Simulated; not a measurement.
Does BaZnF4 in P4/mmm form from BaF2 and ZnF2?

Plane-wave DFT with scalar-relativistic PAW potentials, cutoff 420 eV, Γ-centred meshes chosen by cell and gap, Gaussian smearing with energies taken to zero width. Every cell was relaxed (cell and atoms) in a run of its own, within the symmetry of its start. Functional: PBE.

The ternary relaxed to P4/mmm, 6 atoms in the computed cell, a = 3.905 Å, c = 6.547 Å; sites (symmetry × multiplicity) Ba 4/mmm × 1, Zn 4/mmm × 1, F 4mm × 2 + mmm. × 2.

Total energies hold large constants for each element; a whole number of eV per atom of each element is taken off below, which cancels in a balanced reaction.

| compound | lowest structure computed | structures tried | V (Å³/atom) | gap on mesh (eV) | E (eV per formula unit, common shift removed) |
| --- | --- | --- | --- | --- | --- |
| BaZnF4 | P4/mmm | 1 | 16.64 | 1.73 | -14.7627 |
| BaF2 | Fm-3m | 8 | 20.29 | 6.75 | -10.4095 |
| ZnF2 | P4_2/mnm | 7 | 12.19 | 3.52 | -6.0977 |

Question: Balance the reaction and work out its energy at 0 K.

Answer: The balance is BaF2 + ZnF2 → BaZnF4. ΔE = 1.745 eV per formula unit, 291 meV/atom, and the volume changes by 2.5 %. This form of the ternary lies above these binaries, so at 0 K it is at best metastable, by at least this much, an amount that few known phases reach. Against the elements it is bound by 2.80 eV/atom, 10 times the size of this reaction energy: the binaries together are bound more strongly still, and stability is decided by the small difference. A lower form of a binary that wasn't tried would raise the value, and a lower form of the ternary would lower it.

Spin-orbit coupling is left out, which matters for the bands of heavy elements.

Time and hardware: 6 timed runs behind this took 1.3 to 74 s of wall time each (median 6.9 s), on 1 to 4 threads of Intel Xeon Platinum 8259CL (Skylake/Cascade Lake) or Intel Xeon Platinum 8488C (Sapphire Rapids), where recorded. Launch command of the longest: `dft run input.yaml --threads 1 --pin off --max-ram 2560MiB --backend cpu --events-out ev --progress --plain --runs-dir out`. Some hosts were shared, and the program was a development build.
